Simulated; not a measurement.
Stationary points along a deformation path in Ca₃PbO

These are results of DFT PBE, scalar-relativistic, plane waves, PAW, not measurements. Cutoff 420 eV, Γ-centred 12×12×12 k-points, Gaussian smearing of 0.15 eV. Spin–orbit coupling is left out, which matters for the heavy elements here. No spin polarisation. Energies are free energies at this smearing, counted from the undisturbed cell; pressure is positive in compression.

The starting cell (as given, not relaxed at this level; it stands at 0.9 GPa, and it needn't be the usual structure):

```yaml
crystal:
  lattice:
    - [4.84700, 0.00000, 0.00000]
    - [0.00000, 4.84700, 0.00000]
    - [0.00000, 0.00000, 4.84700]
  atoms:
    - { symbol: Ca, position: [0.00000, 0.50000, 0.50000] }
    - { symbol: Ca, position: [0.50000, 0.00000, 0.50000] }
    - { symbol: Ca, position: [0.50000, 0.50000, 0.00000] }
    - { symbol: Pb, position: [0.00000, 0.00000, 0.00000] }
    - { symbol: O, position: [0.50000, 0.50000, 0.50000] }
```

At fixed volume and fractional coordinates, lengths along (0.577, 0.577, 0.577) are scaled against those across it; ρ is that ratio over its starting value. V = 22.775 Å³/atom. Δσ is the stress along the axis less the mean stress across it (compression positive).

| ρ | ΔE (meV/atom) | Δσ (GPa) | space group |
| --- | --- | --- | --- |
| 0.500 | 1071.3 | 7.69 | R-3m |
| 0.710 | 490.0 | 25.42 | R-3m |
| 1.000 | 0.0 | 0.00 | Pm-3m |
| 1.410 | 553.8 | -33.45 | R-3m |
| 2.000 | 2207.3 | -65.75 | R-3m |

Problem. How does the stress give the slope of the energy, and where is the energy stationary?

Solution. Along the path d ln(length) is 2/3 d ln ρ on the axis and −1/3 d ln ρ across it, so dE/d ln ρ = −(2/3) V Δσ: the energy falls with ρ where Δσ is positive. Δσ vanishes or changes sign at ρ = 1.000 (Pm-3m), a minimum at 0.0 meV/atom. Pairs of stationary points between two samples would go unseen, and could change a minimum read from distant neighbours into a maximum. At ρ = 1.000 the cell is cubic, where symmetry alone makes the stress isotropic and the slope zero.

No gap shows at this level, though a semilocal functional can close a small gap that the real compound has; without a gap these slopes depend on the k mesh and the smearing.

Run times: 5 of the runs behind this (PBE single point; inputs of 5 atoms) took 6 to 13 s of wall time each (median 12 s), on one thread (processor not recorded). The program was a development build.
